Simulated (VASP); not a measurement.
Wanted: the native input for a VASP 6.6.1 run.

- Task: relaxation of cell and atoms
- Functional: BLYP
- Dispersion: D3(BJ)
- Potentials or basis: VASP PAW PBE potentials, release 64 (Ta_pv, Se)
- Cutoff: 600 eV
- k mesh: 9 × 9 × 4
- Occupations: fermi-dirac, width 0.05 eV
- Spin: no spin polarisation
- Further INCAR settings: ALGO = Normal; EDIFF = 1e-06; IBRION = 2; EDIFFG = -0.02; NSW = 40; ISIF = 3

The structure of TaSe2 lies in POSCAR:

```
TaSe2
1.0
    3.5098476785      0.0000000000      0.0000000000
   -1.7549238393      3.0396172530      0.0000000000
    0.0000000000      0.0000000000      6.5995988500
Ta Se
1 2
Direct
    0.0000000000      0.0000000000      0.0000000000
    0.3333333333      0.6666666667      0.2466072700
    0.6666666667      0.3333333333      0.7533927300
```

The cell is a database's computed one.

The input as run:

INCAR

```
AGGAC    = 1.0          
AGGAX    = 1.0          
ALDAC    = 0.0          
ALDAX    = 1.0          
ALGO     = Normal         # electronic algorithm
EDIFF    = 1E-6           # SCF threshold, eV
EDIFFG   = -0.02          # ionic threshold
ENCUT    = 600            # plane-wave cutoff, eV
GGA      = B5             # functional
IBRION   = 2              # ionic algorithm
ISIF     = 3              # what is computed and relaxed
ISMEAR   = -1             # smearing method
IVDW     = 12             # dispersion correction
LASPH    = True           # aspherical terms in the spheres
LCHARG   = False          # write CHGCAR
LREAL    = False          # projectors in reciprocal space
LWAVE    = False          # write WAVECAR
NELM     = 100            # most SCF steps
NSW      = 40             # ionic steps
PREC     = Accurate       # precision mode
SIGMA    = 0.05           # smearing width, eV
VDW_A1   = 0.4298       
VDW_A2   = 4.2359       
VDW_S6   = 1.0          
VDW_S8   = 2.6996
```

KPOINTS

```
k-points
0
Gamma
  9 9 4
```

Potentials or basis: VASP PAW PBE potentials, release 64 (Ta_pv, Se).

Launch:

```console
$ cat potpaw_PBE.64/Ta_pv/POTCAR potpaw_PBE.64/Se/POTCAR > POTCAR
$ mpirun -np 1 vasp_std > vasp.out
```

Results of the run:

The relaxed volume is 21.08 Å³/atom. The relaxed cell is a = 3.482 Å, b = 3.482 Å, c = 6.023 Å, α = 90.00°, β = 90.00°, γ = 120.00°, the space group after relaxing (to 0.05 Å) is P-3m1 (No. 164) and the energy gained by relaxing is 53.4 meV/atom. The ionic steps are 16 and the pressure after relaxing is -0.1 GPa. The largest force after relaxing is 0.003 eV/Å, the band gap on the k mesh is none (metal or under the smearing width) and the dispersion energy per atom is -1.075 eV.

Caveat: the PAW data sets were made with another functional, which shifts forces and pressure a little.

It took 5.5 min on 1 thread of Intel(R) Xeon(R) 6975P-C (Granite Rapids), on a shared host, peak memory 0.26 GiB.
